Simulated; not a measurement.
# TiRh: enthalpy against pressure

TiRh, P4/mmm, a = 2.966 Å, c = 3.407 Å. The structure is a COD entry; whether it is the stable form wasn't checked. The program: PBE, PAW, 420 eV, Γ-centred 14×14×12 mesh on 2 atoms, Gaussian smearing 0.10 eV; no spin polarisation. Cell and atoms are relaxed at each pressure, and no other structure is tried, so the rows at high pressure may lie past a change of phase. y is the enthalpy over the state at zero pressure; there V0 = 14.984 Å³/atom. The pressures are the targets, met within 0.05 GPa.

```tsv
P (GPa)	y (eV/atom)
-3.0	-0.2828
0.0	0.0000
3.0	0.2783
8.0	?
15.0	1.3536
30.0	2.6285
60.0	5.0095
```

Q: Fit y = c1 P + c2 P² + c3 P³ to the other rows, say what c1 and c2 mean, and predict the missing value.

A: Least squares on the rows shown. y = 0.093350 P − 0.00021843 P² + 9.0210×10⁻⁷ P³. Since dH/dP = V, c1 is V0: 0.093350 eV/GPa × 160.2 = 14.955 Å³ against 14.984; c2 = −V0/(2B0) gives B0 = 214 GPa, where a Birch–Murnaghan fit to the volumes of the same runs (not shown) gives 190 GPa: a cubic over this range folds the higher terms into c2. At P = 8.0 the fit asked for gives 0.7333 eV/atom. The run gave 0.7333 eV/atom, the same to the digits shown.

The mesh isn't the same in all rows (14×14×12, 16×16×14).

Run times: 7 of the runs behind this (inputs of 2 atoms) took 29 to 52 s of wall time each (median 31 s), on one thread of Arm Neoverse V2 (where recorded). For example: PBE cell relaxation, 34 s. Some hosts were shared with other jobs. The program was a development build.
